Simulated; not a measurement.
Runs of the program on AlP. The structure is cubic, space group F-43m (No. 216). Conventional cell: a = 5.451 Å, b = 5.451 Å, c = 5.451 Å, α = 90.00°, β = 90.00°, γ = 90.00°. Around P (site symmetry -43m) lie 4 Al at 2.36 Å. Around Al (site symmetry -43m) lie 4 P at 2.36 Å.

| cell | gap on the mesh (eV) | pressure (GPa) |
| --- | --- | --- |
| relaxed to 10 GPa | 1.25 | 10.0 |
| relaxed to 20 GPa | 1.08 | 20.0 |
| relaxed | (b) | 0.0 |
| relaxed to 30 GPa | (a) | 30.0 |
| relaxed to 5 GPa | 1.35 | 5.0 |

Alike in all rows: task relaxation of cell and atoms; level PBEsol; potentials or basis all-electron LAPW, scalar-relativistic; no spin polarisation; k mesh 8 × 8 × 8; smearing fermi-dirac 0.05 eV; basis error allowed 0.001 eV/atom.

Problem. Fill in the values left out.

Solution. (a) 0.93; (b) 1.45.

A k mesh can miss the band edges.

Cost: 5 timed runs behind this (PBEsol cell relaxation; inputs of 2 atoms) took 20 to 30 s of wall time each (median 24 s), on one thread of Arm Neoverse N1. The hosts were shared, so the times are rough. The program was a development build.
